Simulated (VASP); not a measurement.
Set up this calculation in VASP 6.6.1, as the native input.

| Item | Value |
| --- | --- |
| Task | Berry-phase polarisation |
| Functional | PBE |
| Potentials or basis | VASP PAW PBE potentials, release 64 (Si, O) |
| Cutoff | 520 eV |
| k mesh | 5 × 5 × 4 |
| Occupations | gaussian, width 0.02 eV |
| Spin | no spin polarisation |
| Further INCAR settings | ALGO = Fast; EDIFF = 1e-06 |

The structure of SiO2 lies in POSCAR:

```
SiO2
1.0
    4.9149661767      0.0000000000      0.0000000000
   -2.4574830884      4.2564855678      0.0000000000
    0.0000000000      0.0000000000      5.4313011400
Si O
3 6
Direct
    0.4689114100      0.0000000000      0.3333333333
    0.0000000000      0.4689114100      0.6666666667
    0.5310885900      0.5310885900      0.0000000000
    0.8558288200      0.5866057100      0.8817756867
    0.7307768900      0.1441711800      0.5484423533
    0.4133942900      0.2692231100      0.2151090200
    0.1441711800      0.7307768900      0.4515576467
    0.5866057100      0.8558288200      0.1182243133
    0.2692231100      0.4133942900      0.7848909800
```

The cell comes from a database or a generator and needn't be the stable form of this composition.

One way to write it, as run:

INCAR

```
SYSTEM = SiO2
PREC = Accurate
ENCUT = 520
EDIFF = 1E-6
ISMEAR = 0
SIGMA = 0.02
LREAL = .False.
LASPH = .True.
NELM = 100
ALGO = Fast
ISIF = 2
LWAVE = .False.
LCHARG = .False.
GGA = PE
LCALCPOL = .True.
```

KPOINTS

```
Automatic mesh
0
Gamma
  5 5 4
  0 0 0
```

Potentials or basis: VASP PAW PBE potentials, release 64 (Si, O).

The run is started by

```console
$ cat potpaw_PBE.64/Si/POTCAR potpaw_PBE.64/O/POTCAR > POTCAR
$ mpirun -np 1 vasp_std > vasp.out
```

Wall time 44 s on 1 thread of Intel(R) Xeon(R) 6975P-C (Granite Rapids), on a shared host, peak memory 0.25 GiB.
